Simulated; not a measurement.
# ZrTiN2 at several levels of theory

One geometry, relaxed with PBE, and single points on it; plane waves with PAW potentials, scalar-relativistic unless the row names spin-orbit coupling. Collinear spin, which adds to the cost, in r2SCAN (no moment survived); no spin polarisation in PBE, PBEsol. Meshes are on the primitive cell of 4 atoms. Gaps are the least over mesh and band path; pressure is positive in compression. Smearing is Gaussian, 0.10 eV.

```cif
data_structure
_symmetry_space_group_name_H-M 'R-3m:H'
_symmetry_Int_Tables_number 166
_cell_length_a 3.1388
_cell_length_b 3.1388
_cell_length_c 15.2923
_cell_angle_alpha 90.000
_cell_angle_beta 90.000
_cell_angle_gamma 120.000
_cell_volume 130.48
loop_
_atom_site_label
_atom_site_type_symbol
_atom_site_symmetry_multiplicity
_atom_site_Wyckoff_symbol
_atom_site_fract_x
_atom_site_fract_y
_atom_site_fract_z
_atom_site_occupancy
Zr1 Zr 3 b 0.66667 0.33333 0.83333 1
Ti1 Ti 3 a 0.00000 0.00000 0.00000 1
N1 N 6 c 0.00000 0.00000 0.74456 1
```

| level | cutoff (eV) | k mesh | gap (eV) | pressure (GPa) | rough cost with bands (core-min) |
| --- | --- | --- | --- | --- | --- |
| PBE | 420 | 15×15×15 | 0 | 0.0 | 1.3 |
| r2SCAN | 500 | 15×15×15 | 0 | -2.1 | 4 |
| PBEsol | 420 | 15×15×15 | 0 | -7.7 | 1.3 |